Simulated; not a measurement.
## SiO2 with arsenic replacing Si — gradients and hyperfine constants around a point defect

Defect: arsenic replacing Si, neutral cell, 24 atoms; a supercell of SiO2 (cristobalite type, P4_12_12) built from a COD entry, with the ions relaxed around the defect (PBE).

Space group C2 (No. 5); a = 15.6069, b = 7.0456, c = 7.0456 Å, β = 116.84°.

```csv
site,Wyckoff,site symmetry,x,y,z
As,2a,2,0.0000,0.2741,0.0000
Si2,2b,2,0.5000,0.3112,0.5000
Si3,4c,1,0.3755,0.0003,0.5646
Si4,4c,1,0.3662,0.4982,0.0737
Si5,4c,1,0.7511,0.6928,0.7432
O9,4c,1,0.8787,0.1990,0.9697
O10,4c,1,0.4098,0.1775,0.4682
O11,4c,1,0.7826,0.5726,0.5888
O12,4c,1,0.2765,0.5343,0.1262
O13,4c,1,0.6568,0.8215,0.5993
O14,4c,1,0.1598,0.8235,0.0949
O15,4c,1,0.5350,0.4454,0.7117
O16,4c,1,0.5329,0.9422,0.2088
```

One atom of each set is listed; the run and its k-mesh use a cell of 24 atoms with edges of 8.56, 8.56, 7.05 Å.

The numbers come from a DFT calculation (PBE, plane waves and PAW, scalar-relativistic, collinear spin, 420 eV cutoff, Γ-centred 3×3×3 k-points, Fermi–Dirac smearing 0.01 eV). Start moments as typed (μB): 1 on each As, none on the rest.

C_Q = eQV_zz/h, which is 24.18 MHz for Q = 1 b and V_zz = 10²¹ V/m²; η = (V_xx − V_yy)/V_zz.

Moments used: Q(75As) = 311.0 mb; Q(17O) = -25.58 mb. A dash for C_Q marks nuclei without such a moment.

A_iso = (2μ₀/3) g_e μB g_N μN ρ_s(0)/(2S h), the Fermi-contact part, from the all-electron spin density at the nucleus; none is given for heavy atoms that carry spin.

The last gradient column comes from a run on the pure host: its own cell of 12 atoms at the same lattice, PBE, 6×6×4 k-points, ions relaxed with PBE. Small differences can come from the two k-meshes.

Problem. List the sites by distance from the defect with their parameters.

Solution. The cell carries 1 unpaired electron (S = 1/2).

| site | atoms alike | distance (Å) | to the next image (Å) | V_zz (10²¹ V/m²) | η | C_Q (MHz) | V_zz (η) in the pure host | m (μB) | A_iso (MHz) |
| --- | --- | --- | --- | --- | --- | --- | --- | --- | --- |
| As | 1 | 0.00 | 7.05 | -7.20 | 0.49 | -54.1 | Si -0.38 (0.74) | 0.10 | 4078.2 (75As) |
| O16 | 2 | 1.77 | 5.94 | 12.90 | 0.28 | -7.98 | 9.50 (0.18) | 0.04 | -43.0 (17O) |
| O9 | 2 | 1.88 | 6.64 | 9.22 | 0.85 | -5.70 | 9.50 (0.18) | 0.21 | -91.5 (17O) |
| Si4 | 2 | 3.06 | 5.62 | -0.64 | 0.86 | – | -0.38 (0.74) | 0.00 | 8.9 (29Si) |
| Si3 | 2 | 3.22 | 5.40 | 0.74 | 0.88 | – | -0.38 (0.74) | 0.00 | -5.1 (29Si) |
| O15 | 2 | 3.29 | 5.27 | 9.66 | 0.29 | -5.97 | 9.50 (0.18) | 0.00 | -0.6 (17O) |
| O13 | 2 | 3.82 | 4.51 | 9.57 | 0.21 | -5.92 | 9.50 (0.18) | 0.00 | 0.0 (17O) |
| O14 | 2 | 3.90 | 4.49 | 9.54 | 0.24 | -5.90 | 9.50 (0.18) | 0.00 | 0.2 (17O) |
| O11 | 2 | 3.93 | 4.71 | 9.26 | 0.32 | -5.73 | 9.50 (0.18) | 0.00 | -0.9 (17O) |
| O10 | 2 | 4.40 | 5.01 | 9.55 | 0.20 | -5.91 | 9.50 (0.18) | 0.00 | -1.9 (17O) |
| Si2 | 1 | 4.80 | 4.80 | 0.79 | 0.15 | – | -0.38 (0.74) | 0.00 | 1.4 (29Si) |

The nearest sites are listed, then the nearest (where missing) and the farthest of each element: 11 of 13 sites, with |V_zz| up to 8.76 on the others.

Against the pure host, among the host's own atoms, the gradient tensor moves most on O9 at 1.88 Å, by 5.49 along its most changed direction (V_zz from 9.50 to 9.22); on Si2, the farthest listed (4.80 Å), it moves by 0.48. On Si4, Si3 and Si2 the largest value lies along another axis than in the host, so the two V_zz can't be compared directly.

The impurity has 4 O at 1.77–1.88 Å.

The defect repeats with the cell of 24 atoms, so it feels its images. Si2 lies about as near to a second image as to the first, so V_zz and η there (zeros too) aren't those beside a lone defect. The relaxation keeps the site symmetry 2 of the start, so the impurity can move only along its axis; a start off the site could end lower. With a gap of 0.7 eV on this mesh, small gradients can still move by 0.1 × 10²¹ V/m² or more as the k-mesh gets denser. The run lost most of its start moments on As; a state with other moments may lie lower. Where η is near 1 the sign of V_zz means little. Semilocal functionals spread defect spins too far and underestimate core polarisation.

Timing: of two timed runs behind this (inputs of 12 to 24 atoms), the shorter needed 83 s of wall time and the longer 15 min, on one thread of Arm Neoverse V2. Launch command: `dft run input.yaml --threads 1 --pin off --max-ram 3072MiB --backend cpu --events-out ev --progress --plain --runs-dir out`. The machines were shared, so the times are rough. The program was a development build.
